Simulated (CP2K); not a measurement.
The system is ZrO2.

```xyz
6
Lattice="3.7519 0.0000 0.0000 1.7399 3.0292 0.0000 1.9718 0.7435 5.7176" Properties=species:S:1:pos:R:3 pbc="T T T"
Zr    3.7398    1.8848    2.8519
Zr    5.4755    3.0286    0.0069
O     1.9302    0.8448    3.5757
O     3.6771    1.9948    0.7094
O     3.7757    1.7890    5.0030
O     5.5528    2.9186    2.1472
```

Base run:

| Property | Result |
| --- | --- |
| Program | CP2K 2026.2 |
| Functional | HLE16 |
| Potentials or basis | GTH_POTENTIALS Zr GTH-PBE-q12, O GTH-PBE-q6; DZVP-MOLOPT-SR-GTH basis |
| Density cutoff | 8163 eV |
| k mesh | 8 × 9 × 5 |
| Occupations | fermi-dirac, width 0.05 eV |
| Spin | no spin polarisation |

Its results: band gap on the k mesh 3.76 eV; pressure -30.4 GPa.

Question: The run is repeated on the same cell with these changes: functional from HLE16 to PBE. What comes out?

Answer: Band gap on the k mesh 3.43 eV; pressure 9.8 GPa.

Caveats: the basis of atomic orbitals isn't converged, which shifts pressures, moduli and gaps; the potentials were made for a functional far from this one (some runs); the cell as given lies far from equilibrium (some runs); the potentials were made for another functional, which shifts forces and pressure (some runs).

A k mesh can miss the band edges.

Wall-clock times with 6 atoms in the input: PBE band structure, 2.6 min; HLE16 band structure, 2.8 min. They ran on one thread of Arm Neoverse V1. Launch command: `OMP_NUM_THREADS=1 cp2k.psmp -i zro2_bands.inp -o zro2_bands.out`. This isn't a like-for-like benchmark. The hosts were shared with other jobs.
